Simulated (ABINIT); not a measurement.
A run of ABINIT 10.8.3 (patched build) is set up as follows.

run.abi

```
# Pseudopotentials
pp_dirpath "./"
pseudos "As.GGA_PBE-JTH_sp.xml, Ga.GGA_PBE-JTH.xml, P.GGA_PBE-JTH.xml"

# Structure
acell 12.8626595851 12.8626595851 12.8626595851
rprim
     0.2887053504     0.1666841118     0.9427967053
    -0.2887053504     0.1666841118     0.9427967053
     0.0000000000    -0.3333682235     0.9427967053
ntypat 3
znucl 33 31 15
natom 4
typat 1 2 2 3
chkprim 0
chksymtnons 0
tolsym 1.0e-6
xred
   0.8750665300   0.8750665300   0.8750665300
   0.4975089600   0.4975089600   0.4975089600
   0.0024443000   0.0024443000   0.0024443000
   0.3749802200   0.3749802200   0.3749802200

# Plane-wave basis
ecut 544.227725 eV
pawecutdg 40.0
pawxcdev 0
ecutsm 0.5

# k points
kptopt 1
ngkpt 6 6 6
nshiftk 1
shiftk 0.0 0.0 0.0

# Exchange and correlation
ixc -116133

# Bands and occupations
nband 22
occopt 3
tsmear 0.05 eV

# SCF cycle
nstep 80
tolvrs 1.0e-10

# Output
iomode 3
prteig 0
prtebands 0
prtwf 0
prtden 0

# Relaxation
ionmov 2
optcell 2
ntime 50
tolmxf 2.0e-5
dilatmx 1.08
```

Potentials or basis: JTH PAW PBE v2.0 sp.

Run with:

```bash
$ abinit run.abi > log 2>&1
```

Q: Estimate the band gap on the k mesh.

A: 0.94 eV, direct.

Q: Predict the space group after relaxing (to 0.05 Å).

A: R3m (No. 160).

Q: Predict the relaxed volume.

A: 21.40 Å³/atom.

Q: Estimate the relaxed cell.

A: a = 6.797 Å, b = 6.797 Å, c = 6.797 Å, α = 33.58°, β = 33.58°, γ = 33.58°.

Step by step:
| step | energy change (eV) | largest force (eV/Å) | pressure (GPa) | volume (Å³) |
| --- | --- | --- | --- | --- |
| 1 | 0.0000 | 0.0258 | -0.23 | 85.84 |
| 2 | -0.0001 | 0.0237 | -0.17 | 85.79 |
| 3 | -0.0003 | 0.0133 | 0.02 | 85.56 |
| 4 | -0.0003 | 0.0113 | 0.02 | 85.56 |
| 5 | -0.0003 | 0.0009 | 0.00 | 85.58 |
| 6 | -0.0003 | 0.0009 | 0.00 | 85.58 |
| 7 | -0.0003 | 0.0006 | 0.00 | 85.58 |

Caveat: the PAW data sets were made with another functional, which shifts forces and pressure a little; this set keeps more shells in the core, which shifts pressures and gaps. Expect the measured gap to be larger: semilocal functionals such as PBEsol lack the derivative discontinuity.

Timing: the PBEsol cell relaxation behind this (4 atoms in its input) took 13 min (wall time) on one thread of Intel Xeon 6975P-C (Granite Rapids). The host was shared with other jobs.
